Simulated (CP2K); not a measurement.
In2O3:

```xyz
10
Lattice="5.7818 0.0000 0.0000 3.1782 4.8299 0.0000 3.1782 1.7132 4.5159" Properties=species:S:1:pos:R:3 pbc="T T T"
In    4.3510    2.3184    1.6153
In    1.7459    0.9141    0.6461
In    7.8149    4.1857    2.9040
In   10.4200    5.5900    3.8732
O     6.9793    5.0394    1.1278
O     6.2034    4.2908    4.2980
O     8.0312    2.1593    2.4736
O     5.1403    1.5297    3.3858
O     5.9162    2.2784    0.2156
O     4.0884    4.4098    2.0400
```

The cell isn't the ideal one: atoms moved 0.04 Å in one direction.

Base run:

```yaml
Program: CP2K 2026.2
Functional: PBEsol
Potentials_or_basis: GTH_POTENTIALS In GTH-PBE-q13, O GTH-PBE-q6; DZVP-MOLOPT-SR-GTH basis
Density_cutoff: 8163 eV
k_mesh: 5 × 5 × 5
Occupations: fermi-dirac, width 0.05 eV
Spin: no spin polarisation
```

Its results: band gap on the k mesh 1.10 eV, indirect (least direct gap 1.15 eV); pressure 6.1 GPa; largest force 0.551 eV/Å.

Task: The run is repeated on the same cell with these changes: functional from PBEsol to PBE. What comes out?

Result: Band gap on the k mesh 1.23 eV, indirect (least direct gap 1.29 eV); pressure 11.6 GPa; largest force 0.540 eV/Å.

PBE binds less tightly than PBEsol, so the same cell stands under more pressure.

Caveats: spin-orbit coupling is left out, which moves the levels of the heavy elements; the basis of atomic orbitals isn't converged, which shifts pressures, moduli and gaps; the potentials were made for another functional, which shifts forces and pressure (some runs).

Wall time of the runs with 10 atoms in the input: PBE band structure, 2.2 min; PBEsol band structure, 2.3 min. They ran on one thread of Arm Neoverse V2. Launch command: `OMP_NUM_THREADS=1 cp2k.psmp -i in2o3_bands.inp -o in2o3_bands.out`. Each time covers all that its run computed. The hosts were shared with other jobs, which can slow a run.
